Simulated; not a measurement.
Predict the output of the script below (unnamed code through its Python package).

Script `zncd3s4_reaction.py`:
```python
"""Reaction energy of ZnCd3S4 from ZnS and CdS, at the given cells."""

from collections import Counter

import dft as az
from ase import Atoms
import numpy as np
from pymatgen.analysis.reaction_calculator import ComputedReaction
from pymatgen.entries.computed_entries import ComputedEntry

SCF_TOL = 1e-10
KSPACING = 0.3
FILLING = "fixed"


def compute(name, crystal):
    calc = crystal.calculation()
    calc = calc.scf(tolerance=SCF_TOL)
    calc = calc.basis(23 * az.Ha).functional(az.Functional.R2SCAN)
    calc = calc.kpoints(spacing=KSPACING)
    calc = calc.occupations(FILLING)
    calc = calc.stress()
    return calc.run()


def counts(outcome):
    return Counter(site.symbol for site in outcome.lattice.sites)


def volume_per_atom(outcome):
    return abs(np.linalg.det(outcome.lattice.cell_ang)) / len(outcome.lattice.sites)

phases = {}
zncd3s4_p_43m = (
    az.Lattice.of([5.759546, 0.0, 0.0], [0.0, 5.759546, 0.0], [0.0, 0.0, 5.759546])
    .atom("Zn", [0.0, 0.0, 0.0])
    .atom("Cd", [0.0, 0.5, 0.5])
    .atom("Cd", [0.5, 0.5, 0.0])
    .atom("Cd", [0.5, 0.0, 0.5])
    .atom("S", [0.763609, 0.763609, 0.236391])
    .atom("S", [0.763609, 0.236391, 0.763609])
    .atom("S", [0.236391, 0.763609, 0.763609])
    .atom("S", [0.236391, 0.236391, 0.236391])
)
phases["ZnCd3S4 P-43m"] = zncd3s4_p_43m
atoms = Atoms(
    ["Zn", "S"],
    scaled_positions=[
        [0.25, 0.25, 0.25],
        [0.0, 0.0, 0.0],
    ],
    cell=[
        [0.0, 2.702, 2.702],
        [2.702, 0.0, 2.702],
        [2.702, 2.702, 0.0],
    ],
    pbc=True,
)
zns_f_43m = az.Crystal.from_ase(atoms)
phases["ZnS F-43m"] = zns_f_43m
cds_f_43m = (
    az.Lattice.from_parameters(4.124554, 4.124554, 4.124554, alpha=60.0, beta=60.0, gamma=60.0)
    .atom("Cd", [0.0, 0.0, 0.0])
    .atom("S", [0.25, 0.25, 0.25])
)
phases["CdS F-43m"] = cds_f_43m

done = {}
for name, crystal in phases.items():
    done[name] = compute(name, crystal)
    print(f"{name}: {done[name].report['free_energy_ev']:.4f} eV, {len(done[name].lattice.sites)} atoms")

entry = {name: ComputedEntry(dict(counts(o)), o.report["free_energy_ev"]) for name, o in done.items()}
reaction = ComputedReaction([entry["ZnS F-43m"], entry["CdS F-43m"]], [entry["ZnCd3S4 P-43m"]])
reaction.normalize_to(entry["ZnCd3S4 P-43m"].composition.reduced_composition)
print(reaction)
print("energy per formula unit of the product:", round(reaction.calculated_reaction_energy, 4), "eV")
for name, o in done.items():
    print(f"  {name:18s} {volume_per_atom(o):7.3f} A^3/atom")
```

```console
$ python zncd3s4_reaction.py
ZnCd3S4 P-43m: -31760.1997 eV, 8 atoms
ZnS F-43m: -4233.4504 eV, 2 atoms
CdS F-43m: -9175.6075 eV, 2 atoms
ZnS + 3 CdS -> ZnCd3S4
energy per formula unit of the product: 0.0731 eV
  ZnCd3S4 P-43m       23.882 A^3/atom
  ZnS F-43m           19.727 A^3/atom
  CdS F-43m           24.808 A^3/atom
```

Notes:
- Total energies depend on the potentials; only differences at equal settings carry meaning.
- The cells come from databases of deposited and of computed structures, and not all need be stable phases.
- The reactants and the product are the structures named, not necessarily the lowest of each compound, so sign and change of volume hang on that choice. A semilocal functional's error on such energies is often 0.05 to 0.1 eV an atom, and 0.1 to 0.3 eV against gases such as O2 or F2.
- It ran for 43 s on 1 thread of Arm Neoverse V1, with other jobs on the host, peak memory 1.1 GiB.
